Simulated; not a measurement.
**Generalised stacking fault in ZrS₂**

These are results of an electronic-structure code, DFT PBE, scalar-relativistic, plane waves, PAW, not measurements. The runs took a 420 eV cutoff, a Γ-centred 8×8×3 mesh and Gaussian smearing (0.05 eV). No spin polarisation. Energies are free energies at this smearing, counted from the undisturbed cell; pressure is positive in compression.

The undisturbed cell (as given, not relaxed at this level; it stands at 3.0 GPa):

```
Zr S
1.0
    -3.63000    0.00000    0.00000
    -1.81500   -3.14367    0.00000
     0.00000    0.00000   11.70000
Zr S
2 4
Direct
  0.00000 0.00000 0.75000
  0.00000 0.00000 0.25000
  0.33333 0.33333 0.87460
  0.33333 0.33333 0.37460
  0.66667 0.66667 0.12540
  0.66667 0.66667 0.62540
```

The cell holds layers and no dispersion correction was added, so their binding is poorly described.

The cut lies on the cell's a–b face, a (0 0 1) plane (indices in the standard cell, whose axes needn't be the Cartesian ones shown) of area 11.41 Å², between layers 2.93 Å apart. Vector c is tilted by f times 1·a + 1·b (length 6.287 Å) with the atoms' Cartesian places fixed: one unrelaxed fault a cell.

| f | γ (mJ/m²) | shear traction, the slope of γ along the slip (GPa) | gap on the mesh (eV) |
| --- | --- | --- | --- |
| 0.0000 | 0 | 0.0 | 0.81 |
| 0.0833 | 15 | 0.5 | 0.75 |
| 0.1667 | 38 | 0.3 | 0.67 |
| 0.2500 | 44 | -0.1 | 0.67 |
| 0.3333 | 40 | 0.0 | 0.69 |
| 0.4167 | 54 | 0.6 | 0.67 |
| 0.5000 | 102 | 1.1 | 0.60 |
| 0.5833 | 161 | 1.0 | 0.54 |
| 0.6667 | 189 | 0.0 | 0.54 |
| 0.7500 | 158 | -1.1 | 0.57 |
| 0.8333 | 87 | -1.5 | 0.68 |
| 0.9167 | 22 | -0.9 | 0.76 |

Cost: 12 runs of about 5 core-minutes in all, on Intel Xeon Processor @ 2.50GHz (Skylake/Cascade Lake) (shared hosts).